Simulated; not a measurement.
## CaF2: band structure with LDA

CaF2:

```xyz
3
Lattice="3.7496 0.0000 0.0000 0.0000 3.7496 0.0000 0.0000 0.0000 3.0229" Properties=species:S:1:pos:R:3 pbc="T T T"
Ca    0.0000    0.0000    1.5114
F     1.8748    0.0000    0.0000
F     0.0000    1.8748    0.0000
```

The cell comes from a database or a generator and needn't be the stable form of this composition.

```yaml
Program: an electronic-structure code
Task: band structure
Functional: LDA
Potentials_or_basis: all-electron LAPW, scalar-relativistic
Cutoff: 231 eV (chosen from the basis error)
Basis_error_allowed: 0.002 eV/atom
k_mesh: 7 × 7 × 9
Occupations: fermi-dirac, width 0.05 eV
Spin: no spin polarisation
```

```
Pressure                : -8.1 GPa
Band gap on the k mesh  : 4.96 eV, indirect (least direct gap 5.51 eV)
Band gap along the path : 4.90 eV, indirect (least direct gap 5.51 eV)
```

Stress tensor (GPa, compression positive):
```
-7.92  0.00  0.00
 0.00 -7.92  0.00
 0.00  0.00 -8.53
```

Levels at the corners of the path, in eV from the valence-band top:
```csv
point,band 13,band 14,band 15,band 16,band 17,band 18,band 19,band 20
Γ,-1.47,-1.09,-0.61,-0.61,4.90,6.14,7.49,8.19
X,-1.64,-1.60,-1.43,-1.27,6.14,7.67,8.19,8.91
M,-1.62,-1.62,-1.14,-0.08,7.02,7.54,9.87,10.04
Γ,-1.47,-1.09,-0.61,-0.61,4.90,6.14,7.49,8.19
Z,-3.05,-2.56,-0.55,-0.55,8.37,8.75,9.36,9.70
R,-2.24,-1.83,-1.37,-1.11,7.93,8.03,9.13,9.46
A,-2.16,-2.16,-0.84,0.00,6.18,7.70,7.70,9.02
Z,-3.05,-2.56,-0.55,-0.55,8.37,8.75,9.36,9.70
```

Run time: 6.3 s on 2 threads of Arm Neoverse V2, with other jobs on the host, peak memory 0.3 GiB.
